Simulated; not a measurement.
## What moves the field gradients of K2CaC2O6?

Cell of run 1: an entry of the Crystallography Open Database (COD), taken as it stands.

Space group R-3m:H (No. 166); a = 5.3822, c = 18.1560 Å, γ = 120.00°.

| site | Wyckoff | site symmetry | x | y | z |
| --- | --- | --- | --- | --- | --- |
| K | 6c | 3m | 0.0000 | 0.0000 | 0.2093 |
| Ca | 3a | -3m | 0.0000 | 0.0000 | 0.0000 |
| C | 6c | 3m | 0.0000 | 0.0000 | 0.5883 |
| O | 18h | .m | 0.1378 | 0.8622 | 0.5875 |

One atom of each set is listed; the run and its k-mesh use a cell of 11 atoms with edges of 6.80, 6.80, 6.80 Å.

Relaxed positions (PBE, cell held):

K (0.0000, 0.0000, 0.2094)
Ca (0.0000, 0.0000, 0.0000)
C (0.0000, 0.0000, 0.5879)
O (0.1390, 0.8610, 0.5873)

All runs are DFT with the program (plane waves and PAW, scalar-relativistic unless spin–orbit coupling is named, Γ-centred meshes, Fermi–Dirac smearing where given) in this cell.

Run 1: PBE, atoms as given; 420 eV, 5×5×5 k-points, smearing 0.02 eV.
Run 2: PBE, atoms relaxed; 420 eV, 5×5×5 k-points, smearing 0.02 eV.
Run 3: r2SCAN, at the relaxed atoms; 500 eV, 5×5×5 k-points, smearing 0.02 eV.

**Question.** What does each run give, and what moves the gradients most?

**Answer.** 

```tsv
run	Ca V_zz (η)	C V_zz (η)	O V_zz (η)
1	-0.039 (0.00)	2.64 (0.00)	-11.80 (0.99)
2	-0.15 (0.00)	2.60 (0.00)	12.03 (0.98)
3	-0.16 (0.00)	3.10 (0.00)	12.47 (0.98)
```

V_zz in 10²¹ V/m²; 3 of the 4 sets of like atoms are followed. Against run 1, the gradient tensors on these sites move by at most 0.32 in run 2 (O), 0.74 in run 3 (O). Taken one at a time, the functional (r2SCAN with its higher cutoff) moves the tensors on these sites by up to 0.50 (largest principal value of the change, on C), the positions of the atoms (as given or relaxed) by 0.32 (O). On some sites the largest principal value moves to another axis from run to run, and the sign of V_zz can flip with it. On O η is near 1, so the change of sign is little more than a relabelling of axes.

In runs 1, 3 the atoms aren't at the calculated equilibrium (largest force 0.78, 0.48 eV/Å).

Time and hardware: 3 timed runs behind this (inputs of 11 atoms) took 13 to 36 s of wall time each, on one thread of Arm Neoverse V1. Launch command: `dft run input.yaml --threads 1 --pin off --max-ram 2560MiB --backend cpu --events-out ev --progress --plain --runs-dir out`. The hosts were shared, so the times are rough. The program was a development build.
